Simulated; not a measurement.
# Ga$_{2}$AsP: how the energy converges with the cutoff

Ga$_{2}$AsP, R3m, a = 3.930 Å, c = 19.252 Å. The structure is a Materials Project entry; whether it is the stable form wasn't checked. The program: PBEsol, PAW, cutoff varied, Γ-centred 12×12×12 mesh on 4 atoms, Gaussian smearing 0.02 eV; no spin polarisation. Single points at one geometry, the cutoff alone changed; ΔE is the energy at zero smearing over the run at 850 eV (runs within 0.3 meV/atom of it are left out). The runs up to 380 eV lie under the cutoff recommended for these PAW datasets.

```
cutoff (eV)  ΔE (meV/atom)
        150       24711.68
        200        5406.98
        250         840.38
        300          87.37
        350              ?
        380           2.43
        420           1.07
        460           0.57
```

Task: Assume ΔE falls exponentially with the cutoff, fit y = ln ΔE against x, the cutoff in eV, to the other rows, and predict the missing value.

Result: y = 10.115, 8.595, 6.734, 4.470, 0.888, 0.068, -0.562. Means x = 308.6, y = 4.3297; Σ(Δx)² = 80886, ΣΔxΔy = -2984; the slope is their ratio. y = 15.71 − 0.03689 x, a factor of ten per 62 eV. At 350 eV this gives ΔE = 16.42 meV/atom. The run gave 7.86, a ratio of 2.09. Between neighbouring rows the decay runs from a factor of ten per 48 eV to one per 146 eV, so one exponential is only a rough guide. The fast fall gives way to a slow tail.

Cost: 12 of the runs behind this (PBEsol single point; inputs of 4 atoms) took 26 s to 4.2 min of wall time each (median 65 s), on one thread of Intel Xeon Platinum 8488C (Sapphire Rapids) or Intel Xeon at 2.5 GHz (Skylake/Cascade Lake). Launch command: `dft run input.yaml --threads 1 --pin off --max-ram 2560MiB --backend cpu --events-out ev --progress --plain --runs-dir out`. The hosts were shared, and the program was a development build.
